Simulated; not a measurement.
What does this script print? It uses an electronic-structure code, Python API.

The script, `robust_cd2tes.py`:
```python
'''Stop the SCF of Cd2TeS from a callback once the residual is small.'''

import dft as az

params = {
    'xc': 'lda',
    'mesh': (5, 5, 3),
    'smearing': 'fermi_dirac',
    'width_ev': 0.02,
}


def main() -> None:
    crystal = (
        az.Lattice.from_parameters(4.442217, 4.442217, 7.269635, alpha=90.0, beta=90.0, gamma=120.0)
        .atom('Cd', [2 / 3, 1 / 3, 0.473542])
        .atom('Cd', [0.0, 0.0, 0.024255])
        .atom('Te', [0.0, 0.0, 0.630038])
        .atom('S', [2 / 3, 1 / 3, 0.120165])
    )

    calculation = (
        crystal.calculation()
        .functional(params['xc'])
        .pseudopotentials('paw')
        .kpoints(*params['mesh'], center='gamma')
        .occupations(params['smearing'], width=params['width_ev'])
    )

    token = az.CancelToken()


    def watch(event):
        if event['event'] == 'scf_iter':
            row = event['data']
            print(f'iteration {row["iter"]:2d}  Harris-Foulkes {row["harris_foulkes_ev"]:.5f} eV  residual {row["dr2_ev"]:.2e} eV')
            if row['dr2_ev'] < 1e-4:
                token.cancel()


    try:
        calculation.session().plan().execute(on_event=watch, cancel=token)
        print('finished before the stop was seen')
    except az.CancelledError:
        print('stopped by the token')


if __name__ == '__main__':
    main()
```

```console
$ python robust_cd2tes.py
DeckWarning: basis.ecutwfc = 420 eV, auto-derived from the records' recommended cutoffs: set by Cd (normal level)
iteration  1  Harris-Foulkes -23934.08247 eV  residual 6.67e-02 eV
iteration  2  Harris-Foulkes -23934.08664 eV  residual 7.12e-02 eV
iteration  3  Harris-Foulkes -23934.06180 eV  residual 2.23e-03 eV
iteration  4  Harris-Foulkes -23934.06118 eV  residual 3.94e-04 eV
iteration  5  Harris-Foulkes -23934.06109 eV  residual 4.89e-06 eV
stopped by the token
```
(Warnings from the package without file and line.)

What to keep in mind:
- Absolute energies stand on the zero of these potentials, so only differences at equal settings mean something. A total without «per atom» is that of the cell as typed.
- This cell is a computed structure, which may not be the phase found in nature.
- The whole script took 3.2 s on 1 thread of Intel(R) Xeon(R) 6975P-C (Granite Rapids), with other jobs on the host, peak memory 0.4 GiB.

(Lines on the test bed's own set-up are left out of the output.)
